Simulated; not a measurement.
Crystal: CuPd (Skaergaardite).

```
Pd Cu
1.0
     2.98800    0.00000    0.00000
     0.00000    2.98800    0.00000
     0.00000    0.00000    2.98800
Pd Cu
1 1
Direct
  0.50000 0.50000 0.50000
  0.00000 0.00000 0.00000
```

Base run:

```yaml
Program: an electronic-structure code
Functional: PBEsol
Potentials_or_basis: all-electron LAPW, scalar-relativistic
Cutoff: 296 eV (chosen from the basis error)
Basis_error_allowed: 0.001 eV/atom
k_mesh: 9 × 9 × 9
Occupations: gaussian, width 0.05 eV
Spin: no spin polarisation
```

Its results: band gap on the k mesh none (metal or under the smearing width); pressure -4.6 GPa.

The run is repeated on the same cell with these changes: functional from PBEsol to r2SCAN; occupations from gaussian, width 0.05 eV to methfessel-paxton, width 0.1 eV. What comes out?

Band gap on the k mesh none (metal or under the smearing width); pressure -1.3 GPa.

Of two timed runs behind this (inputs of 2 atoms), the shorter took 14 s of wall time and the longer 16 s, on one thread of Intel Xeon at 2.7 GHz. Among them: PBEsol single point, 14 s. The hosts were shared, and the program was a development build.
